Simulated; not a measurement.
Runs of the program on HfN. Symmetry: F-43m, No. 216, cubic system. The conventional cell has a = 4.910 Å, b = 4.910 Å, c = 4.910 Å, α = 90.00°, β = 90.00°, γ = 90.00°. Hf (site symmetry -43m) has 4 N at 2.13 Å as nearest neighbours. N (site symmetry -43m) is surrounded by 4 Hf at 2.13 Å. The cell comes from a database or a generator and needn't be the stable form of this composition.

```csv
task,level,cutoff (eV),pressure (GPa),V0 of scaled cells (Å³/atom),B0 (GPa)
equation of state,PBEsol,-,-,14.41,(b)
band structure,LDA,392,(a),-,-
equation of state,LDA,-,-,14.08,216
band structure,PBEsol,392,(c),-,-
equation of state,r2SCAN,-,-,14.63,202
```

Alike in all rows: potentials or basis all-electron LAPW, scalar-relativistic; no spin polarisation; cell as given; k mesh 9 × 9 × 9; smearing fermi-dirac 0.05 eV; basis error allowed 0.001 eV/atom.

Fill in the values left out.

(a) -9.6; (b) 201; (c) -5.0.

Not every run made on this cell is shown here.

Timing: 5 timed runs behind this (inputs of 2 atoms) took 22 s to 4.3 min of wall time each (median 2.8 min), on one thread of AMD EPYC 7R43 (Zen 3) or Arm Neoverse V1. The hosts were shared with other jobs. The program was a development build.
